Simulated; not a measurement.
A plane-wave DFT run (scalar-relativistic PAW potentials unless the input names others): input and command.

```yaml
crystal:
  lattice:
    - [0.0, 2.4588631543, 0.0]
    - [-2.1294220588, 1.2294315772, 0.0088643343]
    - [0.0725110717, 0.0, 10.5794811946]
  atoms:
    - { symbol: C, position: [0.4999688982, 1.0000622036, 0.1714237107] }
    - { symbol: C, position: [0.8331758571, 0.3336482859, 0.8569945205] }
    - { symbol: C, position: [0.1665723776, 0.6668552447, 0.5142091156] }
    - { symbol: C, position: [0.499904721, 0.000190558, 0.5141813776] }
    - { symbol: C, position: [0.8333012416, 0.3333975168, 0.1713959727] }
    - { symbol: C, position: [0.1665082005, 0.6669835991, 0.8569667825] }
basis:
  ecutwfc: 420
kpoints:
  mp_grid: { grid: [12, 12, 3] }
hamiltonian:
  xc: pbesol
scf:
  occupations: { method: gaussian, width: 0.05 }
  mixing_beta: 60
  max_iter: 100
output:
  forces: true
  eigenvalues: true
  stress: true
```

```bash
dft run input.yaml --threads 2 --pin off --max-ram 5120MiB --backend cpu --events-out ev --progress --plain --runs-dir out
```

Question: What is wrong with this input?

Answer: The program refuses it, because of a keyword of another program (scf.mixing_beta: not typed → 60). Without that key it is accepted.

Abridged log:
```
Error: YAML parse error: error: line 21 column 3: unknown field `mixing_beta`, expected one of max_iter, algorithm, n_extra_bands, self_checks, convergence, lower_state_search, omitted_lower_state_checks, lower_solution_reach, mixing, occupations, eigensolver, initial_density, exx
  --> <input>:21:3
   |
19 | scf:
20 |   occupations: { method: gaussian, width: 0.05 }
21 |   mixing_beta: 60
   |   ^ unknown field `mixing_beta`, expected one of max_iter, algorithm, n_extra_bands, self_checks, convergence, lower_state_search, omitted_lower_state_checks, lower_solution_reach, mixing, occupations, eigensolver, initial_density, exx
22 |   max_iter: 100
23 | output:
   |
```